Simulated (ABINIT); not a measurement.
LaC2: single point with PBEsol

LaC2:

```
La C
1.0
    -1.96700    1.96700    3.28600
     1.96700   -1.96700    3.28600
     1.96700    1.96700   -3.28600
La C
1 2
Cartesian
  0.0000 0.0000 0.0000
  0.0000 0.0000 3.9235
  0.0000 0.0000 2.6485
```

| Quantity | Value |
| --- | --- |
| Program | ABINIT 10.8.3 (patched build) |
| Task | single point |
| Functional | PBEsol |
| Potentials or basis | JTH PAW PBE v2.0 |
| Cutoff | 680 eV |
| k mesh | 8 × 8 × 8 |
| Occupations | fermi-dirac, width 0.05 eV |
| Spin | no spin polarisation |

The pressure is -0.7 GPa and the largest force is 1.372 eV/Å. The band gap on the k mesh is none (metal or under the smearing width).

Forces in eV/Å, atoms in the order of the input:
```
La   0.000  0.000  0.000
C    0.000  0.000  1.372
C    0.000  0.000 -1.372
```

Stress tensor (GPa, compression positive):
```
-2.23  0.00  0.00
 0.00 -2.23  0.00
 0.00  0.00  2.28
```

Levels at points of the mesh, in eV from the Fermi level:
```tsv
k point	band 8	band 9	band 10	band 11	band 12	band 13
(0.00, 0.00, 0.00)	-3.28	-3.28	-0.06	-0.06	0.50	1.96
(0.50, 0.00, 0.00)	-4.65	-2.26	1.11	1.58	2.10	2.52
(0.50, 0.50, 0.00)	-3.47	-3.17	-2.23	2.21	2.28	2.33
(0.50, 0.50, 0.50)	-3.46	-2.70	-0.76	2.37	2.39	2.42
```

Wall time 2.1 min on 1 thread of Intel(R) Xeon(R) Platinum 8259CL CPU @ 2.50GHz (Skylake/Cascade Lake), on a shared host, peak memory 0.23 GiB.

Caveat: the atomic spheres overlap; the PAW data sets were made with another functional, which shifts forces and pressure a little. Spin-orbit coupling is left out, which matters for the levels of La.
